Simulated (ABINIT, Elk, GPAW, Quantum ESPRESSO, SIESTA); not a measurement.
TiSe: programs and potentials compared

```xyz
4
Lattice="3.5590 0.0000 0.0000 -1.7795 3.0822 0.0000 0.0000 0.0000 6.2200" Properties=species:S:1:pos:R:3 pbc="T T T"
Se    1.7339    1.0438    4.6463
Se    0.0132    2.0339    1.5431
Ti    0.0049   -0.0145    3.1325
Ti   -0.0560    0.0188   -0.0079
```

Atoms were shifted at random by some hundredths of an Å from the given cell, which wasn't relaxed again for these runs.

Alike in all runs: task single point; functional PBEsol; k mesh 9 × 9 × 5; occupations fermi-dirac, width 0.05 eV; no spin polarisation; no spin-orbit coupling. Pressure is positive in compression and, in plane waves, holds the error of the finite cutoff.

| program and potentials | plane-wave cutoff (eV) | notes | pressure (GPa) | largest force (eV/Å) | energy over the undisturbed cell (meV/atom) |
| --- | --- | --- | --- | --- | --- |
| Quantum ESPRESSO, GBRV 1.5 PBEsol | 612 | 9 valence electrons an atom on average | ? | ? | ? |
| Elk, all-electron APW+lo | - | - | - | 0.474 | - |
| SIESTA, files PseudoDojo sr-pbesol-0.4.1-standard, DZP (energy shift 0.003 Ry; two zetas on semicore shells) | - | atomic basis; 14 valence electrons an atom on average | 2.47 | 0.521 | 8.27 |
| ABINIT, PseudoDojo NC SR PBEsol v0.4.1 standard | 1170 | 14 valence electrons an atom on average | -0.49 | 0.460 | - |
| GPAW, PAW data sets generated for this functional | 600 | 9 valence electrons an atom on average | -0.41 | 0.466 | 7.44 |

**Question.** Estimate from the other rows what the run with Quantum ESPRESSO, GBRV 1.5 PBEsol gave.

**Answer.** Pressure -0.46 GPa; largest force 0.462 eV/Å; energy over the undisturbed cell 7.37 meV/atom. The other rows, which needn't bracket it: pressure -0.49 to 2.47; largest force 0.460 to 0.521; energy over the undisturbed cell 7.44 to 8.27.

Wall times with 4 atoms in the input: PBEsol single point in Quantum ESPRESSO, 2.1 min on 2 MPI ranks. They ran on Arm Neoverse V1 or Arm Neoverse V2. The times give a sense of scale. The hosts were shared, so the times are rough. Quantum ESPRESSO was version 7.5.
